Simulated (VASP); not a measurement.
A run of VASP 6.6.1 is set up as follows.

The input INCAR:

```
ALGO = Fast ; EDIFF = 1E-8
ENCUT = 520 ; GGA = PE
ISIF = 2 ; ISMEAR = 0
LASPH = True ; LCHARG = False
LEFG = True ; LREAL = False
LWAVE = False ; NELM = 100
PREC = Accurate ; SIGMA = 0.02
```

Contents of KPOINTS:

```
k-points
0
Gamma
  9 9 6
```

Contents of POSCAR:

```
MoP2
1.0
    1.5816962839     -5.5984783355      0.0000000000
    1.5816962839      5.5984783355      0.0000000000
    0.0000000000      0.0000000000      4.9944228700
Mo P
2 4
Direct
    0.0935250400      0.9064749600      0.9990660400
    0.9064749600      0.0935250400      0.4990660400
    0.7003533300      0.2996466700      0.6957075300
    0.2996466700      0.7003533300      0.1957075300
    0.4308797000      0.5691203000      0.8802274400
    0.5691203000      0.4308797000      0.3802274400
```

Potentials or basis: VASP PAW PBE potentials, release 64 (Mo_sv, P).

Launch:

```console
$ cat potpaw_PBE.64/Mo_sv/POTCAR potpaw_PBE.64/P/POTCAR > POTCAR
$ mpirun -np 1 vasp_std > vasp.out
```

Task: Estimate the pressure.

Result: 1.3 GPa.

Task: What does it give for the largest force?

Result: 0.290 eV/Å.

Stress tensor (GPa, compression positive):
```
0.50 0.00 0.00
0.00 1.72 0.00
0.00 0.00 1.61
```

The VASP run behind this (6 atoms in its input) took 9.1 min on one MPI rank of Intel Xeon Platinum 8375C (Ice Lake). The host was shared, so the time is rough.
